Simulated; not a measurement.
**YPO₄: competing structures**

The calculation used DFT PBE, scalar-relativistic, plane waves, PAW. All cells share a 420 eV cutoff and Γ-centred k meshes spaced at most 0.3 Å⁻¹ (0.19 for metals, 2π included).

These are static lattice energies at zero pressure. Larger cells and other orderings weren't all tried, so the list isn't exhaustive. The k mesh leaves about 4 meV/atom of noise in metals. Magnetic atoms first started from parallel or listed moments, and other orders weren't tried. A dash marks a run without spin. The functional can misorder magnetic and non-magnetic phases.

| # | started from | space group | atoms | V (Å³/atom) | ΔE (meV/atom) | gap on mesh (eV) | net m per atom / largest site m (μB) |
| --- | --- | --- | --- | --- | --- | --- | --- |
| 1 | database cell | I4_1/amd (No. 141) | 12 | 12.3 | 0 | 5.90 | - |
| 2 | sites of a reported RbAlF4 cell, changed | P4/mmm (No. 123) | 6 | 19.6 | 2623 | 0.00 | 0.00 / 1.94 |

The lowest structure: Space group I4_1/amd (No. 141), tetragonal, a = 6.975 Å, c = 6.055 Å. Around Y lie 8 O at 2.34–2.39 Å; P has 4 O at 1.56 Å; around O lie 1 P at 1.56 Å. Its energy against the elements is -3.019 eV/atom. The zero of energy is the lowest elemental structures computed at the same level (O₂ as a molecule); no fitted shifts are applied.

Space group I4_1/amd:1 (No. 141). a = 6.975 Å, b = 6.975 Å, c = 6.055 Å, α = 90.00°, β = 90.00°, γ = 90.00°
```tsv
atom	site	symmetry	x	y	z
Y	4a	-4m2	0.0000	0.5000	0.2500
P	4b	-4m2	0.0000	0.0000	0.5000
O	16h	.m.	0.5000	0.3259	0.8393
```

The second: Space group P4/mmm (No. 123), tetragonal, a = 4.422 Å, c = 6.007 Å. Y has 4 O at 2.21 Å and 2 O at 2.38 Å; around P lie 8 O at 3.19 Å (next O at 3.73 Å); around O on Wyckoff site f (2 atoms of the primitive cell) lie 2 Y at 2.21 Å; O on Wyckoff site g (2 atoms of the primitive cell) is coordinated by 1 O at 1.25 Å.

Run times: 8 of the runs behind this (inputs of 2 to 12 atoms) needed 5.6 s to 2.5 min of wall time each (median 56 s), on one thread of Intel Xeon 6975P-C (Granite Rapids) or virtual AMD Turin (Zen 5), where recorded. Among them: PBE relaxation (2 atoms), 87 s; PBE cell relaxation (4 runs, 2 to 12 atoms), 13 s to 2.5 min each. The times give a sense of scale, and aren't a controlled comparison. Some hosts were shared with other jobs. The program was a development build.
